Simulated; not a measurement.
**Orbital-resolved density of states of NiCl₂**

```yaml
crystal:
  lattice:
    - [1.74150, 1.00546, 5.80000]
    - [-1.74150, 1.00546, 5.80000]
    - [0.00000, -2.01091, 5.80000]
  atoms:
    - { symbol: Ni, position: [0.00000, 0.00000, 0.00000] }
    - { symbol: Cl, position: [0.25510, 0.25510, 0.25510] }
    - { symbol: Cl, position: [0.74490, 0.74490, 0.74490] }
```

Atoms are numbered in the order listed.

The cell is COD entry 2310380, as deposited and not checked against the literature; nothing was relaxed.

Semilocal functionals without U often leave such compounds metallic or with too small a gap, and the real magnetic order may differ.

Other magnetic orders may lie lower; this is the state that the run reached.

Theory: DFT, PBE, all-electron LAPW, scalar-relativistic.

Sampling and basis: a Γ-centred 12×12×12 k mesh, Fermi–Dirac smearing of 0.08 eV, basis error target 0.5 meV/atom, spin-polarised from start moments Ni1 1.5 μB, ending with a cell moment of 2.00 μB.

States per eV for one atom of each kind, in 0.4 eV bins named by their centres, from the valence-band top, projected on a minimal set of Löwdin-orthogonalised atomic shells; orbitals are real harmonics on the Cartesian axes, equal curves share a column, and empty bins are left out, as is all above 8.6 eV, near the top of the computed bands.

Ni1 3d:

```
# E all all_up all_dn dz2_up dz2_dn dxz_up=dyz_up dxz_dn=dyz_dn dx2-y2_up=dxy_up dx2-y2_dn=dxy_dn
-5.4 0.02 0.02 0.00 0.00 0.00 0.01 0.00 0.00 0.00
-5.0 0.14 0.10 0.04 0.02 0.00 0.03 0.01 0.01 0.01
-4.6 0.36 0.29 0.07 0.04 0.02 0.06 0.01 0.06 0.01
-4.2 0.53 0.42 0.11 0.01 0.02 0.09 0.02 0.11 0.03
-3.8 1.72 1.63 0.09 0.05 0.01 0.51 0.01 0.28 0.03
-3.4 0.78 0.63 0.15 0.10 0.04 0.17 0.02 0.10 0.04
-3.0 0.68 0.28 0.40 0.05 0.07 0.08 0.10 0.04 0.07
-2.6 1.05 0.33 0.72 0.02 0.05 0.09 0.20 0.07 0.13
-2.2 0.53 0.25 0.28 0.02 0.01 0.07 0.08 0.05 0.05
-1.8 1.60 1.46 0.14 0.56 0.01 0.30 0.04 0.15 0.02
-1.4 4.09 4.05 0.04 1.12 0.01 0.35 0.01 1.12 0.01
-1.0 1.24 0.85 0.38 0.37 0.14 0.08 0.07 0.16 0.05
-0.6 6.78 1.23 5.56 0.11 1.60 0.38 0.65 0.17 1.33
-0.2 1.62 0.85 0.77 0.03 0.47 0.26 0.05 0.15 0.10
1.0 0.30 0.00 0.30 0.00 0.00 0.00 0.10 0.00 0.05
1.4 3.27 0.00 3.27 0.00 0.01 0.00 1.09 0.00 0.54
1.8 0.03 0.00 0.03 0.00 0.00 0.00 0.01 0.00 0.01
6.2 0.01 0.00 0.00 0.00 0.00 0.00 0.00 0.00 0.00
```

Cl2 3p:

```
# E all all_up all_dn pz_up pz_dn px_up=py_up px_dn=py_dn
-5.4 0.10 0.10 0.00 0.01 0.00 0.04 0.00
-5.0 0.71 0.46 0.25 0.10 0.04 0.18 0.11
-4.6 1.38 0.85 0.53 0.33 0.20 0.26 0.16
-4.2 1.32 0.49 0.83 0.10 0.28 0.20 0.28
-3.8 1.15 0.83 0.32 0.24 0.07 0.29 0.13
-3.4 1.00 0.57 0.43 0.27 0.14 0.15 0.14
-3.0 1.46 0.56 0.90 0.16 0.23 0.20 0.34
-2.6 2.05 0.71 1.33 0.23 0.39 0.24 0.47
-2.2 1.19 0.38 0.81 0.18 0.35 0.10 0.23
-1.8 0.69 0.19 0.51 0.10 0.26 0.04 0.12
-1.4 0.60 0.41 0.19 0.12 0.10 0.15 0.05
-1.0 0.20 0.18 0.02 0.06 0.02 0.06 0.00
-0.6 0.98 0.72 0.26 0.32 0.08 0.20 0.09
-0.2 0.75 0.67 0.08 0.17 0.04 0.25 0.02
1.0 0.04 0.00 0.04 0.00 0.01 0.00 0.02
1.4 0.61 0.00 0.61 0.00 0.18 0.00 0.21
1.8 0.01 0.00 0.01 0.00 0.00 0.00 0.00
5.0 0.01 0.01 0.00 0.00 0.00 0.00 0.00
5.4 0.06 0.04 0.02 0.01 0.00 0.01 0.01
5.8 0.15 0.10 0.05 0.02 0.01 0.04 0.02
6.2 0.22 0.09 0.13 0.02 0.03 0.03 0.05
6.6 0.06 0.00 0.05 0.00 0.01 0.00 0.02
7.0 0.01 0.00 0.00 0.00 0.00 0.00 0.00
7.4 0.01 0.01 0.01 0.00 0.00 0.00 0.00
7.8 0.01 0.01 0.01 0.00 0.00 0.00 0.00
8.2 0.01 0.00 0.01 0.00 0.00 0.00 0.00
```

Ni1 4s:

```
# E all all_up all_dn
-5.4 0.05 0.05 0.00
-5.0 0.31 0.19 0.11
-4.6 0.32 0.11 0.21
-4.2 0.08 0.03 0.06
-3.8 0.03 0.02 0.01
-3.4 0.03 0.01 0.01
-3.0 0.02 0.01 0.01
-2.6 0.02 0.01 0.01
-2.2 0.01 0.00 0.01
-1.8 0.02 0.02 0.00
-1.4 0.02 0.02 0.00
-1.0 0.01 0.00 0.00
-0.6 0.03 0.00 0.03
4.6 0.01 0.01 0.00
5.0 0.11 0.09 0.02
5.4 0.36 0.23 0.12
5.8 0.89 0.61 0.28
6.2 1.23 0.52 0.71
6.6 0.30 0.00 0.29
7.0 0.04 0.02 0.02
7.4 0.06 0.03 0.03
7.8 0.06 0.03 0.03
8.2 0.03 0.01 0.02
```

Run time: the run behind this (3 atoms in its input) took 2.6 min (wall time) on one thread (processor not recorded). The program was a development build.
